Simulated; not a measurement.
Runs of the program on KZnF3. The structure is cubic, space group Pm-3m (No. 221). The conventional cell has a = 4.050 Å, b = 4.050 Å, c = 4.050 Å, α = 90.00°, β = 90.00°, γ = 90.00°. Zn (site symmetry m-3m) has 6 F at 2.02 Å as nearest neighbours. K (site symmetry m-3m) is surrounded by 12 F at 2.86 Å. F (site symmetry 4/mmm) has 2 Zn at 2.02 Å as nearest neighbours.

```tsv
task	level	cutoff (eV)	basis error allowed	gap on the mesh (eV)	pressure (GPa)
single point	PBEsol	416	0.001 eV/atom	3.84	0.1
band structure	r2SCAN	384	0.002 eV/atom	(a)	-0.3
band structure	PBE	384	0.002 eV/atom	3.99	(b)
band structure	PBEsol	384	0.002 eV/atom	3.84	0.1
band structure	LDA	384	0.002 eV/atom	3.75	-4.8
```

Alike in all rows: potentials or basis all-electron LAPW, scalar-relativistic; no spin polarisation; cell as given; k mesh 7 × 7 × 7; smearing fermi-dirac 0.05 eV.

Question: Estimate the missing entries.

Answer: (a) 4.78; (b) 4.5.

Caveats: the mesh misses the band edges, which the band path finds closer together (some runs); an odd mesh through Γ misses points on the zone boundary, where band edges often lie (some runs).

The runs don't all hold the same shells in valence.

Wall-clock times with 5 atoms in the input: PBEsol single point, 4.1 s; LDA band structure, 5.5 s; PBE band structure, 5.7 s; PBEsol band structure, 5.7 s; r2SCAN band structure, 6.6 s. They ran on 4 threads of Intel Xeon 6975P-C (Granite Rapids). This isn't a like-for-like benchmark. The hosts were shared with other jobs. The program was a development build.
